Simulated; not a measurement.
## Gd on a Hf site in HfO2

All numbers are calculated (PBE, collinear spin, no spin-orbit coupling; PAW set soft_2, 420 eV, k-mesh 2×2×2 shifted by half a step), not measured.

The relaxed host crystal (Kohn–Sham gap 4.04 eV over the whole zone):

```
CELL_PARAMETERS angstrom
5.16092 0.00000 -0.00536
0.00000 5.21212 0.00000
-0.89312 0.00000 5.27689
ATOMIC_POSITIONS crystal
Hf 0.27573 0.45706 0.70837
Hf 0.72427 0.95706 0.79163
Hf 0.72427 0.54294 0.29163
Hf 0.27573 0.04294 0.20837
O 0.44918 0.74279 0.97665
O 0.55082 0.24279 0.52335
O 0.55082 0.25721 0.02335
O 0.44918 0.75721 0.47665
O 0.06712 0.32865 0.34842
O 0.93288 0.82865 0.15158
O 0.93288 0.67135 0.65158
O 0.06712 0.17135 0.84842
```

Supercell of 24 atoms, rows of the matrix [[-1,0,-1],[1,1,0],[1,-1,0]] times the cell vectors; Gd on a Hf site at (0.276, 0.457, 0.708) in fractions of the cell above. Atoms are relaxed at the host's cell; charged cells sit in a uniform background. The cell loses 1 of its 8 Hf, so this is a heavily doped crystal.

The defect was relaxed in the charges 0, -1. Distances from the Gd atom (Å), by shell of the perfect crystal:

| shell | perfect crystal | state A | state B |
| --- | --- | --- | --- |
| 2 O | 2.06 (2.05 to 2.07) | 2.19 | 2.20 |
| 3 O | 2.16 (2.15 to 2.17) | 2.29 (2.26 to 2.32) | 2.30 (2.27 to 2.34) |
| 2 O | 2.27 | 2.35 (2.33 to 2.37) | 2.36 (2.35 to 2.37) |

| state | moment of the cell (μB) | moment on Gd (μB) | 4f electrons on Gd | gap of the cell on the mesh (eV) | carriers |
| --- | --- | --- | --- | --- | --- |
| A | 6.50 | 6.67 | 7.1 | 0.00 | in a band of the host or near its edge |
| B | 7.00 | 6.74 | 7.1 | 3.90 | none in the bands |

On this mesh the host's own supercell has a gap of 4.31 eV.

Question: Which state has which charge?

Answer: A has charge 0; B has charge -1.

The moment on Gd matches Gd3+ (4f7) at charge -1. At charge 0 the moment on Gd stays as at -1, so the hole isn't in its 4f shell. At charge 0 a carrier lies in a band of the host or at its edge (levels aligned by the semicore states), so it isn't shown to be bound to the defect (semilocal functionals spread carriers too far and can miss a bound one), and no level is taken from that state.

No formation energy is given for the neutral state, since the neutral cell holds a carrier in a band.

No transition between neighbouring charges can be given. Lowest charge for a Fermi level at mid gap: -1, at the conduction band bottom: -1 (among the charges 0, -1). With the Fermi level at the valence band top the state -1 costs 2.88 eV, and 0.86 eV with the Fermi level at mid gap, which lies 2.02 eV above the valence band top; atoms are taken from and to the elements' standard states.

Relaxed cell at charge -1:

```
HfO2 Gd_Hf charge -1
1.0
    -4.2678    0.0000   -5.2715
     5.1609    5.2121   -0.0054
     5.1609   -5.2121   -0.0054
Gd Hf O
1 7 16
Direct
  0.2905 0.0174 0.5502
  0.2907 0.5131 0.0544
  0.2033 0.4450 0.4861
  0.2094 0.9437 0.9819
  0.7100 0.4900 0.9466
  0.7057 0.9850 0.4401
  0.7929 0.0570 0.0117
  0.7907 0.5561 0.5126
  0.0021 0.1134 0.3537
  0.0212 0.6048 0.8636
  0.4940 0.1458 0.9146
  0.4721 0.6353 0.3881
  0.9817 0.3992 0.1348
  0.9655 0.8876 0.6384
  0.5293 0.3837 0.6117
  0.5190 0.8516 0.0920
  0.6762 0.0320 0.7016
  0.6597 0.5356 0.1979
  0.8490 0.8055 0.9774
  0.8349 0.3017 0.4724
  0.3378 0.4587 0.8036
  0.3493 0.9586 0.2892
  0.1503 0.6818 0.5367
  0.1647 0.1975 0.0406
```

Caveats: Gd without a U keeps its half-filled shell, but its 4f levels lie too near the Fermi level; open f or d shells may hold a state above the lowest; semilocal functionals make gaps too small, which shifts levels too; small supercell, so energies and levels can be off by tenths of an eV; only one start was made, so other minima are possible.

Run times: 7 of the runs behind this took 3.3 s to 3.7 min of wall time each (median 30 s), on 8 threads of Arm Neoverse V2. Of these: PBE single point (24 atoms), 3.3 s; PBE cell relaxation (2 runs, 12 atoms), 29 to 30 s each; PBE relaxation (2 runs, 24 atoms), 63 to 77 s each; PBE phonon run, 3.7 min. Launch command: `dft run input.yaml --threads 8 --pin off --max-ram 16384MiB --backend cpu --events-out ev --progress --plain --runs-dir out`. Each time covers all that its run computed. The machines were shared, so the times are rough. The program was a development build.
